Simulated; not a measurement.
**MgRh: how the k-point mesh moves the results**

Computed with an electronic-structure code, DFT PBEsol, scalar-relativistic, plane waves, PAW.

```
Mg Rh
1.0
     3.11265   -0.02336   -0.01133
    -0.02336    3.16623   -0.00054
    -0.01133   -0.00054    3.06624
Mg Rh
1 1
Direct
  0.00373 0.99568 0.99386
  0.51478 0.51222 0.50259
```

```
plane-wave cutoff : 420 eV
occupation rule   : Gaussian smearing, 0.1 eV
spin treatment    : unpolarised
```

The atoms are held and the k-point mesh is swept. Energies are extrapolated to zero smearing and count from the reference run, 10×10×10. The cell was strained and its atoms displaced at random, so that forces don't vanish. The meshes are Γ-centred. Pressure is positive in compression.

Task: Tried: 1×1×1, 2×2×2, 4×4×4, 6×6×6, 10×10×10. From which k-point mesh on does the energy per atom stay within 100, 10 and 1 meV of the reference?

Result: 4×4×4 for 100 meV, none but the reference for 10 meV, none but the reference for 1 meV. The reference itself isn't shown to be converged.

```tsv
mesh	ΔE (meV/atom)	P (GPa)	largest change of a force component (eV/Å)	irreducible points
1×1×1	-2027	-10.00	0.142	1
2×2×2	860	8.08	0.015	8
4×4×4	-75.7	-4.66	0.002	36
6×6×6	-22.7	-3.81	0.006	112
10×10×10	0.00	-3.38	0.000	504
```

Timing: 5 timed runs behind this (PBEsol single point; inputs of 2 atoms) took 0.43 to 11 s of wall time each (median 1 s), on 2 threads (processor not recorded). The program was a development build.
